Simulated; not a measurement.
# Na₂S under strain

Method: DFT PBE, scalar-relativistic, plane waves, PAW. Run with 420 eV cutoff, 6×6×4 k-mesh, Gaussian smearing of 0.02 eV, no spin polarisation.

The relaxed crystal:

```xyz
6
Lattice="3.2836 3.2836 0.0000 -3.2836 3.2836 0.0000 0.0000 0.0000 6.5673" Properties=species:S:1:pos:R:3 pbc="T T T"
Na   -1.6418    1.6418    4.9254
Na    1.6418    1.6418    4.9254
Na    1.6418    1.6418    1.6418
Na   -1.6418    1.6418    1.6418
S     0.0000    0.0000    0.0000
S     0.0000    3.2836    3.2836
```

Deformation: shear that moves c along a by the strain times its height over the a-b plane, the cell held and the atoms relaxed, all within the symmetry that the strain leaves. Energies are extrapolated to zero smearing. Gaps are Kohn–Sham gaps over the whole zone.

```csv
strain (%),ΔE (meV/atom),a (Å),b (Å),c (Å),gap (eV)
+0.0,0.0,4.644,4.644,6.567,2.45
+2.0,0.5,4.644,4.644,6.569,2.42
+4.0,2.0,4.644,4.644,6.572,2.39
+6.0,4.6,4.644,4.644,6.579,2.36
+8.0,8.1,4.644,4.644,6.588,2.32
+12.0,18.0,4.644,4.644,6.614,2.23
```

(1) What stiffness (1/V) d²E/dε² at zero strain does a cubic fit over all points give?

Answers

(1) A cubic fit gives (1/V) d²E/dε² = 18 GPa at zero strain (the shear constant for this plane and direction).

Time and hardware: 12 of the runs behind this (inputs of 6 atoms) took 11 to 64 s of wall time each (median 52 s), on one thread (processor not recorded). Of these: PBE single point, 11 s; PBE relaxation (5 runs), 44 to 61 s each. This isn't a like-for-like benchmark. The program was a development build.
